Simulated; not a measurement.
Set up this calculation, as the native input.

```yaml
Task: band structure
Functional: PBEsol
Potentials_or_basis: JTH PAW
Cutoff: "1380 eV (not typed: the program's choice for these potentials)"
k_mesh: 7 × 7 × 7
Occupations: fermi-dirac, width 0.05 eV
Spin: no spin polarisation
Path: "[[\"G\", \"P\", \"Z\", \"Q\", \"G\", \"F\", \"P1\", \"Q1\", \"L\", \"Z\"]]"
Points_for_each_segment_of_the_path: 14
```

The system is CSO.

```
S O C
1.0
     3.29399    1.90179    2.02352
    -3.29399    1.90179    2.02352
     0.00000   -3.80357    2.02352
S O C
1 1 1
Cartesian
  0.0000 0.0000 3.2842
  0.0000 0.0000 6.0189
  0.0000 0.0000 4.8425
```

The cell comes from a database or a generator and needn't be the stable form of this composition.

These files were run (other wordings do the same):

input.yaml

```yaml
crystal:
  lattice:
    - [3.2939890256, 1.9017854506, 2.0235195782]
    - [-3.2939890256, 1.9017854506, 2.0235195782]
    - [0.0, -3.8035709013, 2.0235195782]
  atoms:
    - { symbol: S, position: [0.541004, 0.541004, 0.541004] }
    - { symbol: O, position: [0.991493, 0.991493, 0.991493] }
    - { symbol: C, position: [0.797703, 0.797703, 0.797703] }
hamiltonian:
  xc: pbesol
  pseudopotentials: { kind: paw, source: jth, xc_functional: pbe }
kpoints:
  mp_grid: { grid: [7, 7, 7] }
  band_path:
    path:
      - [0.0, 0.0, 0.0]
      - [0.4276765184, -0.5723234816, 0.4276765184]
      - [0.5, -0.5, 0.5]
      - [0.3553530368, 0.3553530368, 0.3553530368]
      - [0.0, 0.0, 0.0]
      - [0.5, -0.5, 0.0]
      - [0.5723234816, -0.4276765184, -0.4276765184]
      - [0.6446469632, -0.3553530368, -0.3553530368]
      - [0.5, 0.0, 0.0]
      - [0.5, -0.5, 0.5]
    npoints: 14
scf:
  occupations: { method: fermi_dirac, width: 0.05 }
  n_extra_bands: 7
output:
  forces: true
  stress: true
  eigenvalues: true
  fatbands: false
```

Potentials or basis: JTH PAW.

Launch:

```bash
$ dft run input.yaml --threads 2 --pin off --max-ram 5632MiB --backend cpu --events-out ev --progress --plain --runs-dir out
```

It gave:

```
Pressure                : -0.7 GPa
Largest force           : 0.710 eV/Å
Band gap on the k mesh  : 4.88 eV, indirect (least direct gap 5.01 eV)
Band gap along the path : 4.86 eV, indirect (least direct gap 5.01 eV)
```

Wall time 35 s on 2 threads of Intel(R) Xeon(R) Platinum 8259CL CPU @ 2.50GHz (Skylake/Cascade Lake), with other jobs on the host, peak memory 1 GiB.
